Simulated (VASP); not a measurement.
ZrO2:

```
Zr O
1.0
     5.14870    0.00000    0.00000
     0.00000    5.20230    0.00000
    -0.84776    0.00000    5.25516
Zr O
4 8
Cartesian
  0.8210 2.3946 3.7259
  3.0560 4.9958 4.1568
  3.4799 2.8077 1.5293
  1.2449 0.2065 1.0983
  -0.3601 0.8766 4.4474
  4.2372 3.4777 3.4353
  4.6611 4.3257 0.8077
  0.0637 1.7246 1.8199
  1.4816 3.8710 5.1459
  2.3954 1.2699 2.7369
  2.8193 1.3313 0.1093
  1.9055 3.9324 2.5183
```

- Program: VASP 6.6.1
- Task: single point
- Functional: PBE
- Potentials or basis: VASP PAW PBE potentials, release 64 (Zr_sv, O)
- Cutoff: 900 eV
- k mesh: 7 × 7 × 6
- Occupations: gaussian, width 0.05 eV
- Spin: no spin polarisation

On this cell: pressure 5.4 GPa; largest force 0.139 eV/Å; band gap on the k mesh 3.68 eV, indirect (least direct gap 3.72 eV).

The same run follows on a disturbed copy (grid = ENCUT=900 k=7x7x6 ISMEAR=0 SIGMA=0.05 PREC=Accurate EDIFF=1e-08 LREAL=False ADDGRID=False LASPH=True; atoms moved at random, drawn with an rms of 0.1 Å):

```
CELL_PARAMETERS angstrom
5.14870 0.00000 0.00000
0.00000 5.20230 0.00000
-0.84776 0.00000 5.25516
ATOMIC_POSITIONS crystal
Zr 0.26679 0.45607 0.72366
Zr 0.72504 0.96497 0.78780
Zr 0.70755 0.53841 0.28801
Zr 0.28521 0.03561 0.21036
O 0.05402 0.16897 0.84104
O 0.93426 0.67566 0.65630
O 0.94066 0.83913 0.15808
O 0.07568 0.32827 0.36315
O 0.42693 0.72790 0.99009
O 0.53684 0.22742 0.53059
O 0.54763 0.25817 0.03517
O 0.44601 0.76003 0.47374
```

Problem. What does the disturbed cell give?

Solution. The energy moves by +52.8 meV/atom; pressure 7.0 GPa; largest force 2.280 eV/Å; band gap on the k mesh 3.32 eV, indirect (least direct gap 3.35 eV).

Forces on the atoms (eV/Å):
```
Zr  -0.046 -0.136 -1.444
Zr  -0.163 -1.325  0.588
Zr   1.899  0.647  1.082
Zr  -1.639  0.339  0.860
O    0.695  0.355  0.530
O   -0.668 -0.076 -0.121
O   -1.718 -1.045 -0.099
O   -0.881  0.315 -1.016
O    1.281  1.029 -0.347
O    0.696  1.298 -0.094
O    0.234 -0.556 -0.815
O    0.312 -0.845  0.874
```

Stress tensor (GPa, compression positive):
```
 4.24  0.72 -0.03
 0.72  9.08  0.03
-0.03  0.03  7.69
```

Caveats: an odd mesh through Γ misses points on the zone boundary, where band edges often lie.

Cost: of two timed runs behind this (PBE single point; inputs of 12 atoms), the shorter took 26 min of wall time and the longer 45 min, on one MPI rank of Intel Xeon Platinum 8488C (Sapphire Rapids). Launch command: `mpirun -np 1 vasp_std > vasp.out`. The hosts were shared, so the times are rough.
